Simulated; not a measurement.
# InTe (Fm-3m): a series of runs

Runs on InTe. Level: PBE. Tasks: single point.

All numbers are computed with an electronic-structure code; they aren't measurements. Logs are shortened: lines on timing, memory, paths and dates and some standing lists are left out, and cuts for length are marked.

## 1. The crystal as given

The structure is cubic, space group Fm-3m (No. 225). The conventional cell has a = 6.160 Å, b = 6.160 Å, c = 6.160 Å, α = 90.00°, β = 90.00°, γ = 90.00°. Te (site symmetry m-3m) has 6 In at 3.08 Å as nearest neighbours. Around In (site symmetry m-3m) lie 6 Te at 3.08 Å.

## 2. Single point, PBE

The input, input.yaml:

```yaml
crystal:
  lattice:
    - [0.0, 3.08, 3.08]
    - [3.08, 0.0, 3.08]
    - [3.08, 3.08, 0.0]
  atoms:
    - { symbol: Te, position: [0.5, 0.5, 0.5] }
    - { symbol: In, position: [0.0, 0.0, 0.0] }
kpoints:
  mp_grid: { grid: [8, 8, 8] }
scf:
  occupations: { method: gaussian, width: 0.017 }
hamiltonian:
  xc: pbe
  pseudopotentials: { kind: all_electron, lapw: { basis_error: 0.001 } }
output:
  forces: true
  stress: true
  eigenvalues: true
```

Potentials or basis: all-electron LAPW, scalar-relativistic.

Launch:

```bash
$ dft run input.yaml --threads 1 --pin off --max-ram 3072MiB --backend cpu --events-out ev --progress --plain --runs-dir out
```

What it wrote:

```text
Warning: RAYON_NUM_THREADS=1 ignored (pool sized by the plan → 1); use --threads N
LAPW: plane waves up to 7.220 Å⁻¹, error target 1.0e-3 eV per atom; small_component_spin mean_spin; In in spheres of 1.559 Å, 21 of its electrons in bands, Dirac shells []; Te in spheres of 1.521 Å, 24 of its electrons in bands, Dirac shells [] (how accurate: hamiltonian.pseudopotentials.lapw.basis_error, Limitations)
Engine: dft, aarch64-unknown-linux-gnu
Pseudopotentials: kind: all_electron
Pseudopotential: Te, LAPW, valence charge 24, lapw/all_electron/scalar/gaussian/Te, Koelling and Harmon's equation, gaussian nucleus
Pseudopotential: In, LAPW, valence charge 21, lapw/all_electron/scalar/gaussian/In, Koelling and Harmon's equation, gaussian nucleus
Functional definition: PBE
  parameter kappa = 0.804
  parameter beta = 0.06672455060314922
  exchange = pbe_x(kappa = kappa, mu = beta*pi^2/3)
  correlation = pbe_c(beta = beta)
Crystal: 2 atoms, lattice volume = 58.436 Å³
Basis set: ecut = 198.61571813383793 eV, 339 PW (Γ), exchange–correlation at level 2
Bands: 27, of which v1, the nominal top of the filled ones, is band 23 counted from 1 (22 counted from 0)
Symmetry: 48 space group operations
Space group: Fm-3m (ITA 225), of the structure as read, at distance tolerance 3.9e-5 Å
k-points: 29 of 512
Non-local potential: Te, projectors of the file, none
Non-local potential: In, projectors of the file, none
Initial density: superposition of atomic densities (chi_scale 0.1, normalization cell, long waves kept (reshape's long-wave potential 0.00 eV rms))
Initial wavefunctions: plane waves of lowest kinetic energy (no species holds an atomic orbital)
Functional: x = pbe(κ = 0.804, μ = 0.2195149727645171), c = pbe(β = 0.06672455060314922)
iter 1 solved again at ethr=3.91e-4 eV; its pass at ethr=1.00e-1 eV (dr2=1.76e-1 eV) is discarded
SCF iter   1: F=—  HF=-344930.940102 eV  |F-HF|=—  |Δ(HF+E_count)|=         —  Δρ=1.26e-2  dr2=1.76e-1  ethr=3.91e-4  ⟨swp⟩=2.8  Hψ=5066  notcnv=0
preconditioner: auto → LDOS  [insulator: Δε(μ)=0.083 eV  Ē_g=14.072 eV  σ=0.017 eV  W_gap=0.79  n_scr=14 (ndim 8)  ℏωp=21.2 eV  f_vac=0.022  D(μ)=4.47/eV (n_scr^D=58)  ε∞_Penn≈3.3  β→1.0]
SCF iter   2: F=—  HF=-344930.915610 eV  |F-HF|=—  |Δ(HF+E_count)|=   2.45e-2  Δρ=7.83e-3  dr2=8.62e-2  ethr=3.91e-4  ⟨swp⟩=2.0  Hψ=2407  notcnv=0
SCF iter   3: F=—  HF=-344930.911664 eV  |F-HF|=—  |Δ(HF+E_count)|=   3.95e-3  Δρ=4.71e-3  dr2=3.11e-2  ethr=1.92e-4  ⟨swp⟩=2.0  Hψ=2407  notcnv=0
SCF iter   4: F=—  HF=-344930.883461 eV  |F-HF|=—  |Δ(HF+E_count)|=   2.82e-2  Δρ=2.71e-3  dr2=8.79e-3  ethr=6.91e-5  ⟨swp⟩=2.1  Hψ=2416  notcnv=0
iter 5 solved again at ethr=9.28e-7 eV; its pass at ethr=1.95e-5 eV (dr2=4.18e-4 eV) is discarded
SCF iter   5: F=—  HF=-344930.880770 eV  |F-HF|=—  |Δ(HF+E_count)|=   2.69e-3  Δρ=6.34e-4  dr2=4.18e-4  ethr=9.28e-7  ⟨swp⟩=2.0  Hψ=4020  notcnv=0
SCF iter   6: F=—  HF=-344930.880662 eV  |F-HF|=—  |Δ(HF+E_count)|=   1.08e-4  Δρ=3.04e-4  dr2=9.54e-5  ethr=9.28e-7  ⟨swp⟩=2.0  Hψ=2281  notcnv=0
SCF iter   7: F=—  HF=-344930.880682 eV  |F-HF|=—  |Δ(HF+E_count)|=   2.00e-5  Δρ=9.63e-5  dr2=9.38e-6  ethr=2.12e-7  ⟨swp⟩=2.9  Hψ=2357  notcnv=0
SCF iter   8: F=-344930.880686 eV  HF=-344930.880686 eV  |F-HF|=1.25e-7  |Δ(HF+E_count)|=   3.83e-6  Δρ=1.33e-5  dr2=7.94e-8  ethr=2.08e-8  ⟨swp⟩=3.0  Hψ=2406  notcnv=0
SCF 1 converged in 8 iterations: F = -344930.880686 eV  dr2 = 7.94e-8
SCF converged after 8 iterations
Free energy (F): -344930.880686 eV
Harris-Foulkes:  -344930.880686 eV  (|F-HF|=1.25e-7)
Internal energy: -344930.879849 eV  (E = F + TS)
E sigma→0 (E₀):  -344930.880267 eV
Entropy (-TS):   -0.000837 eV (-0.419 meV/atom)
Fermi energy:    12.681337 eV
--- Per-component energies (eV) ---
  E_band       = -1652.895874
  E_kinetic    = 363245.382477
  E_xc         = -9144.863480
  E_electrostatic = -699031.398846  (all electrons and nuclei)
  E_smearing   = -0.000837  (= −TS)
  E_closure    = 0.000000  (closes the sum)
  E_atoms      = -344924.661949  (free atoms, spherical and without spin; not in F)
  Σ components = -344930.880686   (vs F -344930.880686, Δ=0.00e0)
  Basis errors (estimates in eV, not in F): energy 3.4e-4 per atom: plane waves 3.2e-4 (1.8e-4 summed), levels above the bands 0.0e0, relativity 1.8e-8, radial functions 2.0e-5, core shells 4.5e-9; eigenvalues (radial functions only) 1.7e-6; not estimated: angular momenta, meshes, grids; target (lapw.basis_error) 1.0e-3; muffin-tin radii In 1.559 Å, Te 1.521 Å
--- Forces (eV/Å), atoms counted from 1 ---
  atom   1  Te     0.00000000    -0.00000000     0.00000000
  atom   2  In     0.00000000    -0.00000000    -0.00000000
  max |Σ_I F_I| component: 7.40e-31 eV/Å
--- Stress (GPa, compression-positive) ---
        3.046077       0.000000       0.000000
        0.000000       3.046077      -0.000000
        0.000000      -0.000000       3.046077
  P = ⅓ Tr σ = 3.0461 GPa (30.461 kbar)
--- Band table (eV; the first three rows and the last of 29) ---
  k-point 0: bands = ["-147.1099", "-103.0834", "-97.1490", "-97.1490", "-97.1490", "-61.5676", "-61.5676", "-61.5676", "-24.4842", "-24.4842", "-24.4810", "-24.4810", "-24.4810", "-2.1732", "-2.1732", "-2.1514", "-2.1514", "-2.1514", "-0.0792", "10.3377", "10.9123", "10.9123", "10.9123", "17.8711", "17.8711", "17.8711", "18.1138"]
  k-point 1: bands = ["-147.1099", "-103.0834", "-97.1490", "-97.1490", "-97.1490", "-61.5676", "-61.5676", "-61.5676", "-24.4841", "-24.4841", "-24.4810", "-24.4809", "-24.4809", "-2.1775", "-2.1775", "-2.1515", "-2.1481", "-2.1481", "0.0499", "8.9134", "10.9325", "10.9325", "12.1521", "16.8280", "16.9605", "16.9605", "18.2238"]
  k-point 2: bands = ["-147.1099", "-103.0834", "-97.1490", "-97.1490", "-97.1490", "-61.5676", "-61.5676", "-61.5676", "-24.4840", "-24.4840", "-24.4808", "-24.4805", "-24.4805", "-2.1892", "-2.1892", "-2.1520", "-2.1385", "-2.1385", "0.4061", "7.3189", "11.0012", "11.0012", "13.1430", "15.7261", "15.7338", "15.7338", "18.5899"]
  k-point 28: bands = ["-147.1099", "-103.0834", "-97.1490", "-97.1490", "-97.1490", "-61.5677", "-61.5677", "-61.5676", "-24.4844", "-24.4836", "-24.4804", "-24.4804", "-24.4793", "-2.3140", "-2.1826", "-2.1414", "-2.1414", "-2.1092", "1.6971", "7.0518", "8.1056", "8.1056", "12.8783", "15.1355", "17.8656", "17.8656", "20.7021"]
```

Run time: 7.7 s. Hardware: 1 thread of Arm Neoverse V2, shared host; peak memory 0.31 GiB.

What came out:

```
Free energy            : -344930.8807 eV
Pressure               : 3.0 GPa
Band gap on the k mesh : none (metal or under the smearing width)
```

Levels at points of the mesh, in eV from the Fermi level:
```csv
k point,band 21,band 22,band 23,band 24,band 25,band 26
"(0.00, 0.00, 0.00)",-1.77,-1.77,-1.77,5.19,5.19,5.19
"(0.00, 0.00, -0.50)",-1.52,-1.52,1.00,1.83,1.83,2.00
"(0.00, -0.50, -0.50)",-4.14,-3.41,-3.41,2.63,6.78,6.78
```

## 3. Single point, PBE

Changes to input.yaml since step 2:

```diff
@@ -11,3 +11,3 @@
 scf:
-  occupations: { method: gaussian, width: 0.017 }
+  occupations: { method: gaussian, width: 0.029 }
 hamiltonian:
```

Potentials or basis: all-electron LAPW, scalar-relativistic.

Launch:

```bash
$ dft run input.yaml --threads 1 --pin off --max-ram 3072MiB --backend cpu --events-out ev --progress --plain --runs-dir out
```

Wall time 7.2 s (1 thread of Arm Neoverse V2, shared host); peak memory 0.31 GiB.

It converged, with:

```
Free energy            : -344930.8813 eV
Pressure               : 3.0 GPa
Band gap on the k mesh : none (metal or under the smearing width)
```

Levels at points of the mesh, in eV from the Fermi level:
| k point | band 19 | band 20 | band 21 | band 22 | band 23 | band 24 | band 25 | band 26 |
| --- | --- | --- | --- | --- | --- | --- | --- | --- |
| (0.00, 0.00, 0.00) | -12.76 | -2.34 | -1.76 | -1.76 | -1.76 | 5.19 | 5.19 | 5.19 |
| (0.00, 0.00, -0.50) | -11.58 | -7.12 | -1.51 | -1.51 | 1.01 | 1.83 | 1.83 | 2.00 |
| (0.00, -0.50, -0.50) | -10.97 | -5.39 | -4.13 | -3.41 | -3.41 | 2.64 | 6.79 | 6.79 |

The run has no spin-orbit coupling, so splittings on Te are missing.

## 4. Single point, PBE

Changes to input.yaml since step 3:

```diff
@@ -11,3 +11,3 @@
 scf:
-  occupations: { method: gaussian, width: 0.029 }
+  occupations: { method: gaussian, width: 0.027 }
 hamiltonian:
```

Potentials or basis: all-electron LAPW, scalar-relativistic.

Launch:

```bash
$ dft run input.yaml --threads 1 --pin off --max-ram 3072MiB --backend cpu --events-out ev --progress --plain --runs-dir out
```

What it wrote:

```text
Warning: RAYON_NUM_THREADS=1 ignored (pool sized by the plan → 1); use --threads N
LAPW: plane waves up to 7.220 Å⁻¹, error target 1.0e-3 eV per atom; small_component_spin mean_spin; In in spheres of 1.559 Å, 21 of its electrons in bands, Dirac shells []; Te in spheres of 1.521 Å, 24 of its electrons in bands, Dirac shells [] (how accurate: hamiltonian.pseudopotentials.lapw.basis_error, Limitations)
[... 9 set-up lines as earlier in the session ...]
Crystal: 2 atoms, lattice volume = 58.436 Å³
Basis set: ecut = 198.61571813383793 eV, 339 PW (Γ), exchange–correlation at level 2
Bands: 27, of which v1, the nominal top of the filled ones, is band 23 counted from 1 (22 counted from 0)
[... 2 set-up lines as earlier in the session ...]
k-points: 29 of 512
[... 5 set-up lines as earlier in the session ...]
iter 1 solved again at ethr=3.91e-4 eV; its pass at ethr=1.00e-1 eV (dr2=1.76e-1 eV) is discarded
SCF iter   1: F=—  HF=-344930.940483 eV  |F-HF|=—  |Δ(HF+E_count)|=         —  Δρ=1.26e-2  dr2=1.76e-1  ethr=3.91e-4  ⟨swp⟩=2.8  Hψ=5066  notcnv=0
preconditioner: auto → LDOS  [insulator: Δε(μ)=0.083 eV  Ē_g=14.072 eV  σ=0.027 eV  W_gap=0.79  n_scr=14 (ndim 8)  ℏωp=21.2 eV  f_vac=0.022  D(μ)=2.82/eV (n_scr^D=26)  ε∞_Penn≈3.3  β→1.0]
SCF iter   2: F=—  HF=-344930.906073 eV  |F-HF|=—  |Δ(HF+E_count)|=   3.44e-2  Δρ=6.63e-3  dr2=6.10e-2  ethr=3.91e-4  ⟨swp⟩=2.1  Hψ=2409  notcnv=0
SCF iter   3: F=—  HF=-344930.906301 eV  |F-HF|=—  |Δ(HF+E_count)|=   2.29e-4  Δρ=2.86e-3  dr2=1.13e-2  ethr=1.36e-4  ⟨swp⟩=2.0  Hψ=2407  notcnv=0
SCF iter   4: F=—  HF=-344930.881724 eV  |F-HF|=—  |Δ(HF+E_count)|=   2.46e-2  Δρ=1.54e-3  dr2=2.50e-3  ethr=2.52e-5  ⟨swp⟩=2.0  Hψ=2409  notcnv=0
iter 5 solved again at ethr=3.17e-7 eV; its pass at ethr=5.56e-6 eV (dr2=1.43e-4 eV) is discarded
SCF iter   5: F=—  HF=-344930.881219 eV  |F-HF|=—  |Δ(HF+E_count)|=   5.04e-4  Δρ=3.72e-4  dr2=1.43e-4  ethr=3.17e-7  ⟨swp⟩=2.0  Hψ=3893  notcnv=0
SCF iter   6: F=—  HF=-344930.881184 eV  |F-HF|=—  |Δ(HF+E_count)|=   3.59e-5  Δρ=1.64e-4  dr2=2.66e-5  ethr=3.17e-7  ⟨swp⟩=2.0  Hψ=2281  notcnv=0
SCF iter   7: F=—  HF=-344930.881186 eV  |F-HF|=—  |Δ(HF+E_count)|=   2.31e-6  Δρ=5.08e-5  dr2=2.33e-6  ethr=5.91e-8  ⟨swp⟩=2.8  Hψ=2347  notcnv=0
SCF iter   8: F=-344930.881187 eV  HF=-344930.881187 eV  |F-HF|=3.21e-8  |Δ(HF+E_count)|=   8.60e-7  Δρ=7.64e-6  dr2=2.14e-8  ethr=5.18e-9  ⟨swp⟩=3.0  Hψ=2404  notcnv=0
SCF 1 converged in 8 iterations: F = -344930.881187 eV  dr2 = 2.14e-8
SCF converged after 8 iterations
Free energy (F): -344930.881187 eV
Harris-Foulkes:  -344930.881187 eV  (|F-HF|=3.21e-8)
Internal energy: -344930.879820 eV  (E = F + TS)
E sigma→0 (E₀):  -344930.880503 eV
Entropy (-TS):   -0.001367 eV (-0.683 meV/atom)
Fermi energy:    12.677354 eV
--- Per-component energies (eV) ---
  E_band       = -1652.921439
  E_kinetic    = 363245.409098
  E_xc         = -9144.863253
  E_electrostatic = -699031.425665  (all electrons and nuclei)
  E_smearing   = -0.001367  (= −TS)
  E_closure    = 0.000000  (closes the sum)
  E_atoms      = -344924.661949  (free atoms, spherical and without spin; not in F)
  Σ components = -344930.881187   (vs F -344930.881187, Δ=0.00e0)
  Basis errors (estimates in eV, not in F): energy 3.4e-4 per atom: plane waves 3.2e-4 (1.8e-4 summed), levels above the bands 0.0e0, relativity 1.8e-8, radial functions 2.0e-5, core shells 4.5e-9; eigenvalues (radial functions only) 1.7e-6; not estimated: angular momenta, meshes, grids; target (lapw.basis_error) 1.0e-3; muffin-tin radii In 1.559 Å, Te 1.521 Å
--- Forces (eV/Å), atoms counted from 1 ---
  atom   1  Te     0.00000000    -0.00000000    -0.00000000
  atom   2  In     0.00000000     0.00000000     0.00000000
  max |Σ_I F_I| component: 2.92e-31 eV/Å
--- Stress (GPa, compression-positive) ---
        3.031371       0.000000       0.000000
        0.000000       3.031371      -0.000000
        0.000000      -0.000000       3.031371
  P = ⅓ Tr σ = 3.0314 GPa (30.314 kbar)
--- Band table (eV; the first three rows and the last of 29) ---
  k-point 0: bands = ["-147.1115", "-103.0830", "-97.1506", "-97.1506", "-97.1506", "-61.5673", "-61.5673", "-61.5673", "-24.4857", "-24.4857", "-24.4826", "-24.4826", "-24.4826", "-2.1729", "-2.1729", "-2.1511", "-2.1511", "-2.1511", "-0.0797", "10.3376", "10.9118", "10.9118", "10.9118", "17.8712", "17.8712", "17.8712", "18.1137"]
  k-point 1: bands = ["-147.1115", "-103.0830", "-97.1506", "-97.1506", "-97.1506", "-61.5673", "-61.5673", "-61.5673", "-24.4857", "-24.4857", "-24.4825", "-24.4824", "-24.4824", "-2.1772", "-2.1772", "-2.1511", "-2.1477", "-2.1477", "0.0493", "8.9132", "10.9320", "10.9320", "12.1518", "16.8279", "16.9605", "16.9605", "18.2236"]
  k-point 2: bands = ["-147.1115", "-103.0830", "-97.1506", "-97.1506", "-97.1506", "-61.5673", "-61.5673", "-61.5673", "-24.4856", "-24.4856", "-24.4823", "-24.4821", "-24.4821", "-2.1889", "-2.1889", "-2.1516", "-2.1381", "-2.1381", "0.4055", "7.3187", "11.0007", "11.0007", "13.1427", "15.7259", "15.7338", "15.7338", "18.5896"]
  k-point 28: bands = ["-147.1115", "-103.0830", "-97.1506", "-97.1506", "-97.1506", "-61.5673", "-61.5673", "-61.5673", "-24.4859", "-24.4851", "-24.4819", "-24.4819", "-24.4808", "-2.3137", "-2.1823", "-2.1411", "-2.1411", "-2.1089", "1.6964", "7.0518", "8.1053", "8.1053", "12.8779", "15.1355", "17.8653", "17.8653", "20.7020"]
```

It took 7.3 s on 1 thread of Arm Neoverse V2, shared host; peak memory 0.31 GiB.

What came out:

```
Free energy            : -344930.8812 eV
Pressure               : 3.0 GPa
Band gap on the k mesh : none (metal or under the smearing width)
```

The run has no spin-orbit coupling, so splittings on Te are missing.

## 5. Overview

| smearing | gap on the mesh (eV) | pressure (GPa) |
| --- | --- | --- |
| gaussian 0.017 eV | none | 3.0 |
| gaussian 0.029 eV | none | 3.0 |
| gaussian 0.027 eV | none | 3.0 |

Alike in all rows: task single point; level PBE; potentials or basis all-electron LAPW, scalar-relativistic; no spin polarisation; cell as given; k mesh 8 × 8 × 8; cutoff (eV) 199; basis error allowed 0.001 eV/atom.

Every run on the cell as given and a fine mesh finds a metal.

Compare energies only between runs with the same functional and basis.
